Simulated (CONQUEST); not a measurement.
Here is a CONQUEST 1.3 calculation.

Contents of Conquest_input:

```
IO.Title ZnSe
IO.Coordinates coords.dat
IO.FractionalAtomicCoords T
IO.Iprint 2
IO.Iprint_init 1
General.NumberOfSpecies 2
General.PseudopotentialType hamann
AtomMove.TypeOfRun static
AtomMove.FullStress T
Grid.GridCutoff 120
DM.SolutionMethod ordern
DM.L_range 20
DM.LVariations 60
minE.LTolerance 1e-6
minE.SCTolerance 1e-5
SC.MaxIters 100
IO.AtomChargeOutput T
%block ChemicalSpeciesLabel
1 78.960 Se
2 65.390 Zn
%endblock
```

coords.dat

```
    7.5732633803     0.0000000000     0.0000000000
    0.0000000000     7.5732633803     0.0000000000
    0.0000000000     0.0000000000    10.7102117839
4
  0.4996155000   0.9984055000   0.7508235000 1 T T T
  0.9996155000   0.4984055000   0.2508235000 1 T T T
  0.4989445000   0.4997225000   0.4910765000 2 T T T
  0.9989445000   0.9997225000   0.9910765000 2 T T T
```

Potentials or basis: PseudoDojo NC PBE, SZ, linear scaling with L range 20 bohr, grid cutoff 120 Ha.

Run with:

```bash
$ OMP_NUM_THREADS=1 Conquest
```

(1) Predict the largest force.

(2) What does it give for the Mulliken charges?

(3) Estimate the pressure.

## Answers

(1) 0.401 eV/Å.

(2) Se -0.96; Zn +0.96 e.

(3) 12.4 GPa.

Caveat: the atomic basis is small; the density matrix is cut off at a finite range, which raises the energy and shifts forces and pressure; the basis of atomic orbitals isn't converged, which shifts pressures, moduli and gaps.

Timing: the PBE single point behind this took 5.8 min (wall time) on one thread of Intel Xeon 6975P-C (Granite Rapids). The host was shared with other jobs.
